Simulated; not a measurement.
Crystal: PtS.

```
Pt S
1.0
     3.49446    0.00000    0.00000
     0.00000    3.49446    0.00000
     0.00000    0.00000    6.11629
Pt S
2 2
Direct
  0.00000 0.50000 0.00000
  0.50000 0.00000 0.50000
  0.00000 0.00000 0.25000
  0.00000 0.00000 0.75000
```

The cell comes from a database or a generator and needn't be the stable form of this composition.

| Item | Value |
| --- | --- |
| Program | unnamed code |
| Task | relaxation of cell and atoms |
| Functional | BLYP |
| Dispersion | D3(BJ) |
| Potentials or basis | built-in PAW |
| Cutoff | 420 eV (not typed: the program's choice for these potentials) |
| k mesh | 8 × 8 × 5 |
| Occupations | fermi-dirac, width 0.05 eV |
| Spin | no spin polarisation |

At the start: volume 18.67 Å³/atom.

Task: Where does the relaxation end?

Result: It ends after 4 steps and the volume is 18.70 Å³/atom (+0.2 %); space group P4_2/mmc (No. 131, to 0.05 Å).

The path:
```tsv
step	energy change (eV)	largest force (eV/Å)	volume (Å³)
1	0.0000	0.0000	74.69
2	-0.0082	0.0000	74.63
3	-0.0087	0.0000	74.80
4	-0.0088	0.0000	74.80
```

Final structure:
```cif
data_structure
_symmetry_space_group_name_H-M 'P 1'
_symmetry_Int_Tables_number 1
_cell_length_a 3.4724
_cell_length_b 3.4724
_cell_length_c 6.2038
_cell_angle_alpha 90.000
_cell_angle_beta 90.000
_cell_angle_gamma 90.000
_cell_volume 74.80
loop_
_atom_site_label
_atom_site_type_symbol
_atom_site_fract_x
_atom_site_fract_y
_atom_site_fract_z
_atom_site_occupancy
Pt1 Pt 0.00000 0.50000 0.00000 1
Pt2 Pt 0.50000 0.00000 0.50000 1
S1 S 0.00000 0.00000 0.25000 1
S2 S 0.00000 0.00000 0.75000 1
```

Caveat: the plane-wave basis is chosen anew once the cell has moved, so the energies of steps on either side of that aren't comparable; the PAW data sets come from PBE, with cores solved anew for the run's functional, which leaves a small shift of forces and pressure.

Timing: a run of the BLYP+D3(BJ) cell relaxation behind this (4 atoms in its input) took 14 s of wall time on one thread of Intel Xeon at 2.3 GHz, with a peak memory of 0.41 GiB. Command: `dft run input.yaml --threads 1 --pin off --max-ram 3584MiB --backend cpu --events-out ev --progress --plain --runs-dir out`. The host was shared, so the time is rough. The program was a development build.
